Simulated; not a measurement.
# Calculated electric field gradients for Tl₂O₃

The cell is a Materials Project structure (computed, not necessarily an observed phase), atoms as given.

```cif
data_Tl2O3
_symmetry_space_group_name_H-M 'Ia-3'
_symmetry_Int_Tables_number 206
_cell_length_a 10.6173
_cell_length_b 10.6173
_cell_length_c 10.6173
_cell_angle_alpha 90.000
_cell_angle_beta 90.000
_cell_angle_gamma 90.000
loop_
_atom_site_label
_atom_site_type_symbol
_atom_site_symmetry_multiplicity
_atom_site_Wyckoff_symbol
_atom_site_fract_x
_atom_site_fract_y
_atom_site_fract_z
Tl1 Tl 8 a 0.0000 0.5000 0.0000
Tl5 Tl 24 d 0.7500 0.2170 0.0000
O O 48 e 0.4043 0.1384 0.3668
```

One atom of each set is listed; the run and its k-mesh use a cell of 40 atoms with edges of 9.19, 9.19, 9.19 Å.

Level of theory: DFT, PBE, plane waves and PAW, scalar-relativistic, 420 eV cutoff, Γ-centred 4×4×4 k-points, Fermi–Dirac smearing 0.05 eV.

Conventions: |V_zz| ≥ |V_yy| ≥ |V_xx|, η = (V_xx − V_yy)/V_zz, C_Q = eQV_zz/h.

¹⁷O: I = 5/2, Q = -25.58 mb. Q values from Pyykkö, Mol. Phys. 116, 1328 (2018).

```csv
site,atoms,first shell,"V_xx, V_yy, V_zz (10²¹ V/m²)",η,C_Q (MHz)
Tl1,4,6 O at 2.28 Å,"-8.12, -8.12, 16.24",0.00,–
Tl5,12,6 O at 2.23–2.32 Å,"-1.30, -11.71, 13.00",0.80,–
O,24,4 Tl at 2.23–2.32 Å,"-0.70, -2.34, 3.04",0.54,-1.88
```

An axis of threefold or higher order runs through Tl1, so V_zz lies along it and η is zero.

Tl has no stable isotope with a ground-state quadrupole moment in the table, so no C_Q is given.

At this cell the principal stresses reach 5 GPa in size with PBE, which can matter for small gradients. With no gap above 0.1 eV, as in a metal, the gradients can converge slowly in k. Spin–orbit coupling is left out, which by the program's warning shifts gradients at and beside heavy atoms such as Tl by some per cent, and by up to a factor of two. Semilocal functionals make gaps too small and can close them, so the real compound need not be a metal.

Cost: the run behind this (40 atoms in its input) took 36 s of wall time on 4 threads of Arm Neoverse V1. Launch command: `dft run input.yaml --threads 4 --pin off --max-ram 8192MiB --backend cpu --events-out ev --progress --plain --runs-dir out`. The host was shared, and the program was a development build.
